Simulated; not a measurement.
# ZrIr: the cost of one run

Program: an electronic-structure code. Level of theory: DFT, levels as named, plane waves, PAW. These are calculated values, not measurements.

### Step 1. The system as given

Symmetry: Pm-3m, No. 221, cubic system. The conventional cell has a = 3.318 Å, b = 3.318 Å, c = 3.318 Å, α = 90.00°, β = 90.00°, γ = 90.00°. Around Zr (site symmetry m-3m) lie 8 Ir at 2.87 Å. Ir (site symmetry m-3m) has 8 Zr at 2.87 Å as nearest neighbours.

As a file:

```
Zr Ir
1.0
     3.31800    0.00000    0.00000
     0.00000    3.31800    0.00000
     0.00000    0.00000    3.31800
Zr Ir
1 1
Direct
  0.50000 0.50000 0.50000
  0.00000 0.00000 0.00000
```

### Step 2. Relaxation with PBE

input.yaml

```yaml
crystal:
  lattice:
    - [3.318, 0.0, 0.0]
    - [0.0, 3.318, 0.0]
    - [0.0, 0.0, 3.318]
  atoms:
    - { symbol: Zr, position: [0.5, 0.5, 0.5] }
    - { symbol: Ir, position: [0.0, 0.0, 0.0] }
  symmetry: { tolerance: 0.0003 }
hamiltonian:
  xc: pbe
  pseudopotentials: { kind: paw, paw: { folder: soft_1 } }
basis:
  ecutwfc: 420
magnetization:
  spin_polarized: false
scf:
  occupations: { method: fermi_dirac, width: 0.1 }
kpoints:
  mp_grid: { grid: [10, 10, 10], shift: [0, 0, 0] }
output:
  forces: true
  stress: true
  eigenvalues: true
relax:
  max_steps: 60
  cell: {}
```

Started as:

```
dft run input.yaml --threads 2 --pin off --max-ram 5632MiB --backend cpu --events-out ev --progress --plain --runs-dir out
```

Q: Estimate wall time and peak memory on 2 threads of Arm Neoverse V2, shared host.

About 5 s, with a peak of 0.33 GiB.
